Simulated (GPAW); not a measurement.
Crystal: WC (Qusongite).

```
W C
1.0
     2.90650    0.00000    0.00000
    -1.45325    2.51710    0.00000
     0.00000    0.00000    2.83660
W C
1 1
Direct
  0.00000 0.00000 0.00000
  0.66667 0.33333 0.50000
```

```yaml
Program: GPAW 26.7.0
Task: relaxation of cell and atoms
Functional: PBE
Potentials_or_basis: GPAW PAW data sets (gpaw-data 1.2.1)
Cutoff: 800 eV
Basis: pw
k_mesh: 7 × 7 × 7
Occupations: fermi-dirac, width 0.05 eV
Spin: no spin polarisation
```

At the start: pressure 5.7 GPa; volume 10.38 Å³/atom.

**Question.** How do energy, volume and symmetry change on relaxing?

**Answer.** Over 4 steps the energy falls by 2.8 meV/atom and the volume is 10.53 Å³/atom (+1.4 %); space group P-6m2 (No. 187, to 0.05 Å).

The path:
| step | energy change (eV) | largest force (eV/Å) | pressure (GPa) | volume (Å³) |
| --- | --- | --- | --- | --- |
| 1 | 0.0000 | 0.0000 | 5.71 | 20.75 |
| 2 | -0.0045 | 0.0000 | 2.48 | 20.92 |
| 3 | -0.0056 | 0.0000 | 0.04 | 21.05 |
| 4 | -0.0057 | 0.0000 | -0.01 | 21.05 |

Final structure:
```yaml
crystal:
  lattice:
    - [2.92098, 0.00000, 0.00000]
    - [-1.46049, 2.52964, 0.00000]
    - [0.00000, 0.00000, 2.84900]
  atoms:
    - { symbol: W, position: [0.00000, 0.00000, 0.00000] }
    - { symbol: C, position: [0.66667, 0.33333, 0.50000] }
```

Caveat: the real-space grid changes only in steps as the cell moves.

A run of the PBE cell relaxation behind this (2 atoms in its input) took 37 s of wall time on one thread of Intel Xeon Platinum 8259CL (Skylake/Cascade Lake). The host was shared with other jobs.
